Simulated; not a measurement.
## Defect calculation, host GaP

Theory: DFT PBE, scalar-relativistic, plane waves, PAW. (420 eV cutoff, 2×2×2 k-mesh, shifted by half a step, Gaussian smearing of 0.01 eV, collinear spin)

Host crystal, relaxed:

```cif
data_structure
_symmetry_space_group_name_H-M 'P 1'
_symmetry_Int_Tables_number 1
_cell_length_a 3.8927
_cell_length_b 3.8927
_cell_length_c 3.8927
_cell_angle_alpha 60.000
_cell_angle_beta 60.000
_cell_angle_gamma 60.000
_cell_volume 41.71
loop_
_atom_site_label
_atom_site_type_symbol
_atom_site_fract_x
_atom_site_fract_y
_atom_site_fract_z
_atom_site_occupancy
Ga1 Ga 0.00000 0.00000 0.00000 1
P1 P 0.25000 0.25000 0.25000 1
```

Supercell of 32 atoms, rows in host cell vectors: -1 -1 3; -1 -1 -1; 3 -1 -1. Atoms relax at the host's cell, keeping the symmetry that the supercell leaves at the site. The cell is small, so energies carry finite-size errors of tenths of an eV. The host's Kohn–Sham gap is 1.58 eV. Atoms are taken from and returned to the elements' standard states. Charged cells are corrected for image charges with the computed static dielectric tensor (mean 12.9) and aligned with the host's potential at far atoms (alignment terms reach 0.03 eV; the program doubts the alignment in some charges, where it is up to 0.03 eV). No band-filling term is added, and the Fermi level counts from the host's valence band top.

The defect is a foreign atom on a Ga site at (0.000, 0.000, 0.000) of the host cell.

```json
{"charge": "+1", "E_f at the valence band top (eV)": "1.42", "over the neutral state (eV)": "-0.30", "moment (μB)": "2.00", "largest move (Å)": "0.07", "atoms near the site": "4 P at 2.31 Å"}
{"charge": "0", "E_f at the valence band top (eV)": "1.72", "over the neutral state (eV)": "0.00", "moment (μB)": "3.00", "largest move (Å)": "0.04", "atoms near the site": "4 P at 2.35 Å"}
{"charge": "-1", "E_f at the valence band top (eV)": "2.60", "over the neutral state (eV)": "0.88", "moment (μB)": "4.00", "largest move (Å)": "0.03", "atoms near the site": "4 P at 2.37 Å"}
```

Among the charges computed the stable one is +1 at the valence band top, changing to 0 at 0.30 eV, changing to -1 at 0.88 eV. In charge 0, -1 the cell has partly filled bands: a level of the defect may be part filled, the carrier may sit in the host's bands, or levels may cross between the k points, so transitions that involve it are doubtful.

Which element is it? Judge by the nearest distance in charge 0 and covalent radii.
A. Ca
B. Ba
C. H
D. Cr
E. N

D. The nearest neighbour is P at 2.35 Å, and the summed covalent radii with P are 3.22 Å for Ba, 2.83 Å for Ca, 2.46 Å for Cr, 1.38 Å for H, 1.78 Å for N, so Cr fits best. Bonds can miss such sums by a tenth of an ångström or more.

Cost: 7 of the runs behind this (inputs of 2 to 32 atoms) took 5.6 s to 2.5 min of wall time each (median 28 s), on 1 to 4 threads of Arm Neoverse V1 (where recorded). For example: PBE single point, 14 s on 4 threads; PBE relaxation (3 runs), 1.7 to 2.5 min each on 4 threads. Launch command of the longest: `dft run input.yaml --threads 4 --pin off --max-ram 6144MiB --backend cpu --events-out ev --progress --plain --runs-dir out`. This isn't a like-for-like benchmark. Some machines were shared, and the program was a development build.
